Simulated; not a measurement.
# BW$_{2}$ (I4/mcm): electronic heat capacity and spin susceptibility from the density of states

The calculation used an electronic-structure code, DFT PBE, scalar-relativistic, plane waves, PAW.

Settings: cutoff 420 eV, Γ-centred mesh 10×10×10 on the computed 6-atom cell, Gaussian smearing of 0.10 eV; no spin polarisation.

Relaxed cell: I4/mcm, a = 5.580 Å, b = 5.580 Å, c = 4.790 Å, α = 90.00°, β = 90.00°, γ = 90.00°, 6 atoms in the primitive cell. Whether it is the stable form of this composition wasn't checked.

The density of states at the Fermi level is 3.582 states/eV in the cell of 6 atoms (2 formula units; both spins, tetrahedra on a 15×15×15 mesh).

Q: What Sommerfeld coefficient and Pauli susceptibility does this give?

A: Per formula unit N(E_F) = 1.791 states/eV. γ = (π²/3) k_B² N(E_F) N_A = 2.357 mJ/(mol K²) per state/eV, so γ = 4.2 mJ/(mol K²), a mole of formula units. χ_P = μ_B² N(E_F) N_A = 3.23×10⁻⁵ emu/mol per state/eV gives 5.8×10⁻⁵ emu/mol. This is the bare band result: a measured γ of the same phase is as a rule larger by a factor 1 + λ from phonons and spin fluctuations, the spin part of χ is larger by the Stoner factor, and a measured χ also holds orbital and core terms. N(E_F) at one energy is sensitive to the mesh where the density of states has sharp peaks.

Spin-orbit coupling is left out, which matters for the bands of heavy elements.

A run of the PBE single point behind this (6 atoms in its input) took 52 s (wall time) on 2 threads of Arm Neoverse V2, with a peak memory of 0.75 GiB. Command: `dft run input.yaml --threads 2 --pin off --max-ram 5120MiB --backend cpu --events-out ev --progress --plain --runs-dir out`. The host was shared with other jobs. The program was a development build.
